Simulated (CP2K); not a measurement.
The system is SnS.

```
Sn S
1.0
     4.10122    0.00000    0.00000
     2.05061    3.55176    0.00000
     2.05061    1.18392    3.34863
Sn S
1 1
Direct
  0.50000 0.50000 0.50000
  0.00000 0.00000 0.00000
```

Measurements of this composition are mostly on another form, of space group No. 62.

Base run:

* Program: CP2K 2026.2
* Functional: PBE
* Potentials or basis: POTENTIAL_UZH Sn GTH-PBE0-q4, S GTH-PBE0-q6; DZVP-MOLOPT-SR-GTH basis
* Density cutoff: 6123 eV
* k mesh: 8 × 8 × 8
* Occupations: fermi-dirac, width 0.05 eV
* Spin: no spin polarisation

Its results: band gap on the k mesh 0.63 eV, direct; pressure 1.4 GPa.

Q: The run is repeated on the same cell with these changes: potentials or basis from POTENTIAL_UZH Sn GTH-PBE0-q4, S GTH-PBE0-q6; DZVP-MOLOPT-SR-GTH basis to GTH_POTENTIALS Sn GTH-PADE-q4, S GTH-PADE-q6; DZVP-MOLOPT-SR-GTH basis; potentials from Sn GTH-PBE0-q4 of POTENTIAL_UZH, S GTH-PBE0-q6 of POTENTIAL_UZH to Sn GTH-PADE-q4 of GTH_POTENTIALS, S GTH-PADE-q6 of GTH_POTENTIALS. What comes out?

A: Band gap on the k mesh 0.55 eV, direct; pressure -1.5 GPa.

Caveats: spin-orbit coupling is left out, which moves the levels of the heavy elements; the basis of atomic orbitals isn't converged, which shifts pressures, moduli and gaps; the potentials were made for another functional, which shifts forces and pressure (some runs).

A k mesh can miss the band edges.

Two timed runs behind this (PBE single point; inputs of 2 atoms) needed 20 s of wall time each, on one thread of Arm Neoverse V1. Launch command: `OMP_NUM_THREADS=1 cp2k.psmp -i sns_scf.inp -o sns_scf.out`. The hosts were shared with other jobs.
